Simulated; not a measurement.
## Sn on an As site in GaAs

Method: DFT LDA, scalar-relativistic, plane waves, PAW. Run with 420 eV cutoff, 4×4×4 k-mesh, shifted by half a step, Gaussian smearing of 0.02 eV, collinear spin in charge 0 alone.

Host crystal, relaxed:

```
Ga As
1.0
     0.00000    2.80169    2.80169
     2.80169    0.00000    2.80169
     2.80169    2.80169    0.00000
Ga As
1 1
Direct
  0.00000 0.00000 0.00000
  0.75000 0.75000 0.75000
```

Supercell of 32 atoms, rows in host cell vectors: 1 -3 1; -3 1 1; 1 1 -3. Atoms relax at the host's cell from a start displaced at random by 0.06 Å near the defect, so other minima may exist. The cell is small, so energies carry finite-size errors of tenths of an eV. The host's Kohn–Sham gap is 0.49 eV. Charged cells are corrected for image charges with the computed static dielectric tensor (mean 15.8) and aligned with the host's potential at far atoms (alignment terms reach 0.13 eV; the program doubts the alignment in some charges, where it is up to 0.13 eV). No band-filling term is added, and the Fermi level counts from the host's valence band top.

Starting moments were lost in some runs.

Defect: Sn on an As site set at (0.750, 0.750, 0.750) of the host cell. Before relaxation its nearest neighbours are 4 Ga at 2.43 Å.

| charge | over the neutral state (eV) | moment (μB) | largest move (Å) | atoms near the site |
| --- | --- | --- | --- | --- |
| 0 | 0.00 | 0.00 | 0.10 | 4 Ga at 2.53 Å |
| -1 | 0.18 | 0.00 | 0.08 | 4 Ga at 2.50 Å |

Among the charges computed the stable one is 0 at the valence band top, changing to -1 at 0.18 eV. In charge 0 the cell has partly filled bands: a level of the defect may be part filled, the carrier may sit in the host's bands, or levels may cross between the k points, so transitions that involve it are doubtful.

Cost: 3 runs of about 3 core-hours in all, on Intel Xeon 6975P-C (Granite Rapids) (shared hosts).